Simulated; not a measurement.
**YPO4: a single-point run**

Wanted: field gradients for YPO4.

Method: DFT, PBE, plane-wave PAW, default files, scalar-relativistic.

## Step 1: The system as given

The structure is tetragonal, space group I4_1/amd (No. 141). The conventional cell has a = 5.502 Å, b = 5.502 Å, c = 4.829 Å, α = 90.00°, β = 90.00°, γ = 90.00°. Around Y (site symmetry -4m2) lie 8 O at 1.81 to 2.01 Å and 2 P at 2.41 Å. P (site symmetry -4m2) has 4 O at 1.23 Å as nearest neighbours. O (site symmetry m) is surrounded by 1 P at 1.23 Å.

Structure file:

```cif
data_structure
_symmetry_space_group_name_H-M 'I4_1/amd:1'
_symmetry_Int_Tables_number 141
_cell_length_a 5.5024
_cell_length_b 5.5024
_cell_length_c 4.8288
_cell_angle_alpha 90.000
_cell_angle_beta 90.000
_cell_angle_gamma 90.000
_cell_volume 146.20
loop_
_atom_site_label
_atom_site_type_symbol
_atom_site_symmetry_multiplicity
_atom_site_Wyckoff_symbol
_atom_site_fract_x
_atom_site_fract_y
_atom_site_fract_z
_atom_site_occupancy
Y1 Y 4 a 0.00000 0.50000 0.25000 1
P1 P 4 b 0.00000 0.00000 0.50000 1
O1 O 16 h 0.50000 0.31400 0.85900 1
```

## Step 2: The run

input.yaml

```yaml
crystal:
  lattice:
    - [-2.7512, 2.7512, 2.4144]
    - [2.7512, -2.7512, 2.4144]
    - [2.7512, 2.7512, -2.4144]
  atoms:
    - { symbol: "Y", position: [0.75, 0.25, 0.5] }
    - { symbol: "Y", position: [0.0, 0.0, 0.0] }
    - { symbol: P, position: [0.5, 0.5, 0.0] }
    - { symbol: P, position: [0.25, 0.75, 0.5] }
    - { symbol: O, position: [0.173, 0.359, 0.814] }
    - { symbol: O, position: [0.109, 0.795, 0.686] }
    - { symbol: O, position: [0.545, 0.359, 0.186] }
    - { symbol: O, position: [0.109, 0.423, 0.314] }
    - { symbol: O, position: [0.577, 0.891, 0.686] }
    - { symbol: O, position: [0.641, 0.827, 0.186] }
    - { symbol: O, position: [0.205, 0.891, 0.314] }
    - { symbol: O, position: [0.641, 0.455, 0.814] }
kpoints:
  mp_grid: { grid: [5, 5, 5] }
scf:
  occupations: { method: fermi_dirac, width: 0.02 }
  max_iter: 75
hamiltonian:
  xc: pbe
  pseudopotentials: { kind: paw }
output:
  forces: true
  stress: true
  populations: true
  efg: { quadrupole_moments_barn: { O: -0.02558 }, contact_densities: true }
```

Launch:

```
$ dft run input.yaml --threads 1 --pin off --max-ram 2560MiB --backend cpu --events-out ev --progress --plain --runs-dir out
```

What happens when this is run?

The run converged and reported no error, with warnings (gradients without spin orbit). It gives a pressure of 545 GPa and a largest force of 27.8 eV/Å, which is large; a structure far from rest gives such values too, whatever the setting.

All distances are much too short, so cores begin to overlap. The shortest distance in the input is 1.23 Å, between atoms 4 (P) and 9 (O).

The cure: use the intended lattice or bond lengths.

Of two timed runs behind this (inputs of 12 atoms), the shorter took 8 s of wall time and the longer 14 s, on one thread of Arm Neoverse V1. The hosts were shared, so the times are rough. The program was a development build.
